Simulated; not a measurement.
# YCuTe$_{2}$: zone-centre modes

Theory: DFT PBE, scalar-relativistic, plane waves, PAW. The runs took a 420 eV cutoff, a Γ-centred 9×9×4 mesh and Gaussian smearing (0.05 eV). No spin polarisation.

Zero of the scan (relaxed at this level; it needn't be the usual structure):

```xyz
4
Lattice="4.3652 0.0000 0.0000 -2.1826 3.7804 0.0000 0.0000 0.0000 6.9137" Properties=species:S:1:pos:R:3 pbc="T T T"
Y     4.3652    0.0000    6.8498
Cu    0.0000    2.5202    2.5141
Te    0.0000    2.5202    5.1523
Te    2.1826    1.2601    1.8417
```

Harmonic modes by finite displacements of 0.02 Å, without the LO–TO term.

(1) At this geometry, is the structure stable against these modes?

(2) List the wavenumbers in cm⁻¹.

Results:

(1) Yes: no mode is imaginary beyond 10 cm⁻¹, and only the three translations lie near zero.

(2) 0, 0, 0, 66, 66, 102, 124, 124, 142, 155, 155, 176.

Cost: 1 run of about 2.3 core-minutes, on Intel Xeon 6975P-C (Granite Rapids) (shared hosts).